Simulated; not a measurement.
# Hf on a Si site in Si

Theory: DFT PBE, scalar-relativistic, plane waves, PAW. (420 eV cutoff, 4×4×4 k-mesh, Gaussian smearing of 0.01 eV, collinear spin in charge +1, -1 alone)

Host crystal, relaxed:

```xyz
2
Lattice="0.0000 2.7350 2.7350 2.7350 0.0000 2.7350 2.7350 2.7350 0.0000" Properties=species:S:1:pos:R:3 pbc="T T T"
Si    1.3675    1.3675    1.3675
Si    0.0000    0.0000    0.0000
```

Supercell of 16 atoms, rows in host cell vectors: 0 -2 2; 0 0 2; -2 0 2. Atoms relax at the host's cell, keeping the symmetry that the supercell leaves at the site. The cell is small, so energies carry finite-size errors of tenths of an eV. The host's Kohn–Sham gap is 0.61 eV. Atoms are taken from and returned to the elements' standard states. Charged cells are corrected for image charges with the computed static dielectric tensor (mean 13.0) and aligned with the host's potential at far atoms (alignment terms reach 0.89 eV). No band-filling term is added, and the Fermi level counts from the host's valence band top.

Spin-orbit coupling is left out, which matters for the bands and energies of heavy elements. Starting moments were lost in some runs.

Defect: Hf on a Si site set at (0.250, 0.250, 0.250) of the host cell. Before relaxation its nearest neighbours are 4 Si at 2.37 Å.

| charge | E_f at the valence band top (eV) | over the neutral state (eV) | moment (μB) | largest move (Å) | atoms near the site |
| --- | --- | --- | --- | --- | --- |
| +1 | 2.90 | 0.14 | 0.50 | 0.21 | 4 Si at 2.58 Å |
| 0 | 2.76 | 0.00 | 0.00 | 0.17 | 4 Si at 2.53 Å |
| -1 | 3.65 | 0.89 | 0.00 | 0.15 | 4 Si at 2.52 Å |

Among the charges computed the stable one is 0 at the valence band top and stays so across the gap. In charge +1, -1 the extra carrier would gain by moving to a band edge of the host, so it isn't bound in the gap. In charge +1, -1 the cell has partly filled bands: a level of the defect may be part filled, the carrier may sit in the host's bands, or levels may cross between the k points, so transitions that involve it are doubtful. Fractional moments come from partly filled bands of the small cell.

Cost: 4 runs of about 4.2 core-minutes in all, on Intel Xeon 6975P-C (Granite Rapids) (shared hosts).